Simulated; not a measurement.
# YTl: a sweep of the smearing

One table from this session's results is given with a row withheld; the runs are named, their logs left out.

Computed with an electronic-structure code (DFT, PBE, all-electron LAPW, scalar-relativistic, unless a step's input says otherwise).

## The starting structure

The structure is cubic, space group Pm-3m (No. 221). Conventional cell: a = 3.751 Å, b = 3.751 Å, c = 3.751 Å, α = 90.00°, β = 90.00°, γ = 90.00°. Around Y (site symmetry m-3m) lie 8 Tl at 3.25 Å. Around Tl (site symmetry m-3m) lie 8 Y at 3.25 Å.

Coordinates:

```cif
data_structure
_symmetry_space_group_name_H-M 'P 1'
_symmetry_Int_Tables_number 1
_cell_length_a 3.7510
_cell_length_b 3.7510
_cell_length_c 3.7510
_cell_angle_alpha 90.000
_cell_angle_beta 90.000
_cell_angle_gamma 90.000
_cell_volume 52.78
loop_
_atom_site_label
_atom_site_type_symbol
_atom_site_fract_x
_atom_site_fract_y
_atom_site_fract_z
_atom_site_occupancy
Y1 Y 0.50000 0.50000 0.50000 1
Tl1 Tl 0.00000 0.00000 0.00000 1
```

The cell comes from a crystallographic database entry that wasn't checked; take it as a given geometry, which may be far from equilibrium.

Atoms are numbered in the order of the input: Y1, Tl2.

The first run:

input.yaml reads:

```yaml
crystal:
  lattice:
    - [3.751, 0.0, 0.0]
    - [0.0, 3.751, 0.0]
    - [0.0, 0.0, 3.751]
  atoms:
    - { symbol: "Y", position: [0.5, 0.5, 0.5] }
    - { symbol: Tl, position: [0.0, 0.0, 0.0] }
kpoints:
  mp_grid: { grid: [11, 11, 11] }
scf:
  occupations: { method: gaussian, width: 0.2 }
hamiltonian:
  xc: pbe
  pseudopotentials: { kind: all_electron, lapw: { basis_error: 0.00025 } }
output:
  forces: true
  stress: true
  eigenvalues: true
```

Among the steps run: With Gaussian smearing of 0.2 eV; With Gaussian smearing of 0.05 eV; With Fermi–Dirac smearing of 0.01 eV; With cold smearing of 0.15 eV; With tetrahedron filling.

One of the session's tables, all rows but one given; the rest of the session is left out.

```
                       smearing  energy from the first row (meV/atom)
    Gaussian smearing of 0.2 eV                                  0.00
   Gaussian smearing of 0.05 eV                                 -0.14
Fermi–Dirac smearing of 0.01 eV                                  0.03
       cold smearing of 0.15 eV                                     ?
            tetrahedron filling                                  1.44
```

**Question.** Estimate the row for cold smearing of 0.15 eV.

As computed: energy from the first row (meV/atom): 0.01. In the column «energy from the first row (meV/atom)» it lies between Gaussian smearing of 0.2 eV (0.00) and Fermi–Dirac smearing of 0.01 eV (0.03).

Energies are those extrapolated to zero smearing.

Caveats from the session: Warnings in the runs' records: band table not solved further, tetrahedron derivatives may miss energy slope.

Time and hardware: 5 timed runs behind this (inputs of 2 atoms) took 18 to 21 s of wall time each (median 19 s), on one thread (processor not recorded). The program was a development build.
